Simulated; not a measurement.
InSb, one structure, two calculations

Cell: a structure deposited in the COD whose atoms were relaxed with PBE, the cell held.

```
In Sb
1.0
     5.35700    0.00000    0.00000
     0.00000    5.71200    0.00000
     0.00000    0.00000    3.06300
In Sb
2 2
Direct
  0.00000 0.00000 0.17224
  0.50000 0.50000 0.82776
  0.50000 0.00000 0.71496
  0.00000 0.50000 0.28504
```

Sites (sets of like atoms) are named by element and the number of their first atom in this list.

First run. All values are calculated (DFT, PBE, plane waves and PAW, scalar-relativistic, 420 eV cutoff, Γ-centred 9×8×15 k-points, Fermi–Dirac smearing 0.05 eV), not measured.

```
site  atom  V_zz (10²¹ V/m²)     η
  In     1             -5.66  0.35
  Sb     3             12.03  0.95
```

Second run. The same atoms and settings, except that the functional is r2SCAN and the cutoff is 500 eV.

Task: Given the first result, estimate the second.

Result: 

| site | atom | V_zz | η | change of V_zz |
| --- | --- | --- | --- | --- |
| In | 1 | -6.09 | 0.53 | -0.43 |
| Sb | 3 | 13.28 | 0.94 | +1.25 |

The largest change of V_zz is on Sb, from 12.03 to 13.28. In per cent, |V_zz| changes by +8 on In, +10 on Sb (all sites that start above 2). Where |V_zz| stays above 0.1, η moves most on In, from 0.35 to 0.53.

With no gap above 0.1 eV, as in a metal, the gradients can converge slowly in k. Without spin–orbit coupling (the program notes it for In and Sb) the gradients can shift by some per cent, and by up to a factor of two, as the program warns. With these PAW files V_zz is typically within 2 to 3 % of all-electron values, but misses above 10 % occur on Sb.
For the first run: At this cell the PBE pressure is 14 GPa, so with PBE the cell would grow if it were relaxed. The entry's cell may itself be off.
For the second run: At this cell the r2SCAN pressure is 12 GPa, so with r2SCAN the cell would grow if it were relaxed. The entry's cell may itself be off.

Of two timed runs behind this (inputs of 4 atoms), the shorter needed 94 s of wall time and the longer 2.3 min, on one thread of Intel Xeon Platinum 8259CL (Skylake/Cascade Lake). Launch command: `dft run input.yaml --threads 1 --pin off --max-ram 3072MiB --backend cpu --events-out ev --progress --plain --runs-dir out`. The hosts were shared with other jobs. The program was a development build.
